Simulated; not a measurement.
# Al2O3 (Pnnm), random displacements

Method: DFT LDA, scalar-relativistic, plane waves, PAW. Settings: plane waves to 420 eV, k-mesh 6×4×8 (Γ-centred), Gaussian smearing 0.05 eV. No spin polarisation. Energies are free energies at this smearing, counted from the undisturbed cell; pressure is positive in compression.

The undisturbed cell (relaxed at this level; this form isn't the usual structure):

```xyz
10
Lattice="4.5926 0.0000 0.0000 0.0000 9.5731 0.0000 0.0000 0.0000 2.9746" Properties=species:S:1:pos:R:3 pbc="T T T"
Al    1.9008    3.1687    1.4873
Al    2.6918    6.4044    1.4873
Al    4.1971    1.6179    0.0000
Al    0.3955    7.9553    0.0000
O     3.3597    2.1318    1.4873
O     0.0000    0.0000    0.0000
O     3.5291    6.9184    0.0000
O     1.0634    2.6548    0.0000
O     1.2329    7.4413    1.4873
O     2.2963    4.7866    1.4873
```

The atoms are displaced (Å, in the unstrained cell):

| atom | ux | uy | uz |
| --- | --- | --- | --- |
| Al1 | -0.104 | -0.164 | 0.381 |
| Al2 | 0.064 | -0.357 | -0.828 |
| Al3 | 0.097 | -0.003 | -0.411 |
| Al4 | -0.250 | 0.206 | -0.073 |
| O5 | 0.168 | 0.277 | 0.135 |
| O6 | -0.848 | -0.329 | -0.442 |
| O7 | 0.444 | 0.217 | 0.065 |
| O8 | -0.066 | 0.016 | 0.638 |
| O9 | 0.630 | 0.123 | 0.273 |
| O10 | -0.134 | 0.015 | 0.262 |

Strain (Voigt, engineering shear): (0.0255, 0.0585, -0.0417, 0.0129, -0.0812, 0.1089).

Task: What are the energy change, the stress and the forces?

Result: ΔE = 1796.2 meV/atom; stress (xx, yy, zz, yz, xz, xy; compression positive) (17.16, 10.20, 22.25, -16.29, 25.43, -10.25) GPa.
| atom | Fx (eV/Å) | Fy | Fz |
| --- | --- | --- | --- |
| Al1 | 8.84 | 7.32 | 10.18 |
| Al2 | -1.81 | 3.27 | -0.35 |
| Al3 | 9.64 | -14.44 | 15.27 |
| Al4 | 17.17 | 1.44 | 0.39 |
| O5 | -12.52 | 11.23 | -13.44 |
| O6 | -4.15 | 12.96 | -2.35 |
| O7 | -9.49 | -15.80 | 3.02 |
| O8 | -6.16 | -4.81 | -12.73 |
| O9 | -2.62 | -1.13 | -0.62 |
| O10 | 1.10 | -0.03 | 0.64 |

Cost: 1 run of about 0.22 core-minutes, on AMD EPYC 9R45 (Zen 5) (shared hosts).